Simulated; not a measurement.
**Convergence of Co$_{3}$W with the k-point mesh**

Computed with an electronic-structure code, DFT PBE, scalar-relativistic, plane waves, PAW.

```
CELL_PARAMETERS angstrom
5.12000 0.00000 0.00000
-2.56000 4.43405 0.00000
0.00000 0.00000 4.12000
ATOMIC_POSITIONS crystal
Co 0.83300 0.66600 0.25000
Co 0.16700 0.83300 0.75000
Co 0.33400 0.16700 0.25000
Co 0.16700 0.33400 0.75000
Co 0.83300 0.16700 0.25000
Co 0.66600 0.83300 0.75000
W 0.33333 0.66667 0.25000
W 0.66667 0.33333 0.75000
```

```json
{
 "plane-wave cutoff": "420 eV",
 "occupation rule": "Gaussian smearing, 0.1 eV",
 "list of starting moments (μB, in atom order)": "0.44 0.44 0.44 0.44 0.44 0.44 -0.15 -0.15",
 "check for lower electronic states after the SCF": "on"
}
```

The atoms stay fixed while the k-point mesh is varied. ΔE is the energy extrapolated to zero smearing, less that of the reference run (12×12×10). The cell isn't necessarily relaxed at this level. The meshes are Γ-centred. Spin–orbit coupling is left out. Pressure is positive in compression.

Times are rough; the reference took 4.1 min on 2 threads of AMD EPYC (Zen 3) (shared host), peak memory 1.5 GiB.

(1) One run gave ΔE = 150 meV/atom and P = -3.67 GPa. Which k-point mesh did it use, of 1×1×1, 3×3×2, 3×3×4, 6×6×4, 6×6×6, 6×6×8, 12×12×8?

The check for lower electronic states wasn't made in the run 1×1×1.

Answers

(1) 1×1×1. All runs:

| mesh | ΔE (meV/atom) | P (GPa) | largest change of a force component (eV/Å) | cell moment (μB) | irreducible points | wall time (s) |
| --- | --- | --- | --- | --- | --- | --- |
| 1×1×1 | 150 | -3.67 | 1.045 | 0.82 | 1 | 5.5 |
| 3×3×2 | -16.2 | -2.38 | 0.005 | 1.69 | 6 | 16 |
| 3×3×4 | -3.36 | -2.23 | 0.015 | 1.22 | 9 | 28 |
| 6×6×4 | 0.09 | -1.78 | 0.021 | 1.86 | 21 | 46 |
| 6×6×6 | 0.04 | -1.72 | 0.005 | 1.94 | 28 | 65 |
| 6×6×8 | 0.60 | -1.75 | 0.001 | 1.90 | 35 | 90 |
| 12×12×8 | 0.23 | -1.72 | 0.007 | 1.90 | 95 | 230 |
| 12×12×10 | 0.00 | -1.74 | 0.000 | 1.89 | 114 | 240 |